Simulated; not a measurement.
Wanted: the native input for a run.

| Property | Result |
| --- | --- |
| Task | single point |
| Functional | PBE |
| Potentials or basis | built-in PAW |
| Cutoff | 420 eV (not typed: the program's choice for these potentials) |
| k mesh | 6 × 6 × 5 |
| Occupations | fermi-dirac, width 0.05 eV |
| Spin | no spin polarisation |

Crystal: SiO2.

```
CELL_PARAMETERS angstrom
4.91656 0.00000 0.00000
-2.45828 4.25786 0.00000
0.00000 0.00000 5.43163
ATOMIC_POSITIONS crystal
Si 0.46880 0.00000 0.66667
Si 0.53120 0.53120 0.00000
Si 0.00000 0.46880 0.33333
O 0.73144 0.14454 0.45218
O 0.85546 0.58690 0.11885
O 0.41310 0.26856 0.78551
O 0.26856 0.41310 0.21449
O 0.58690 0.85546 0.88115
O 0.14454 0.73144 0.54782
```

The cell comes from a database or a generator and needn't be the stable form of this composition.

These files were run (other wordings do the same):

input.yaml

```yaml
crystal:
  lattice:
    - [4.9165578074, 0.0, 0.0]
    - [-2.4582789037, 4.2578639604, 0.0]
    - [0.0, 0.0, 5.4316252501]
  atoms:
    - { symbol: Si, position: [0.46879823, 0.0, 0.6666666667] }
    - { symbol: Si, position: [0.53120177, 0.53120177, 0.0] }
    - { symbol: Si, position: [0.0, 0.46879823, 0.3333333333] }
    - { symbol: O, position: [0.73143979, 0.14453836, 0.4521804] }
    - { symbol: O, position: [0.85546164, 0.58690143, 0.1188470667] }
    - { symbol: O, position: [0.41309857, 0.26856021, 0.7855137333] }
    - { symbol: O, position: [0.26856021, 0.41309857, 0.2144862667] }
    - { symbol: O, position: [0.58690143, 0.85546164, 0.8811529333] }
    - { symbol: O, position: [0.14453836, 0.73143979, 0.5478196] }
hamiltonian:
  xc: pbe
  pseudopotentials: { kind: paw }
kpoints:
  mp_grid: { grid: [6, 6, 5] }
scf:
  occupations: { method: fermi_dirac, width: 0.05 }
output:
  forces: true
  stress: true
  eigenvalues: true
```

Potentials or basis: built-in PAW.

Command:

```sh
$ dft run input.yaml --threads 4 --pin off --max-ram 11264MiB --backend cpu --events-out ev --progress --plain --runs-dir out
```

Results of the run:

- Pressure: 5.6 GPa
- Largest force: 0.284 eV/Å
- Band gap on the k mesh: 5.95 eV, indirect (least direct gap 6.25 eV)

Caveat: odd divisions of the mesh miss points on the zone boundary, where band edges often lie, so the gap on the mesh can be too wide; the pressure holds a Pulay correction of +0.6 GPa for the finite cutoff.

Run time: 6.8 s on 4 threads of Intel(R) Xeon(R) Platinum 8259CL CPU @ 2.50GHz (Skylake/Cascade Lake) (shared host), peak memory 0.46 GiB.
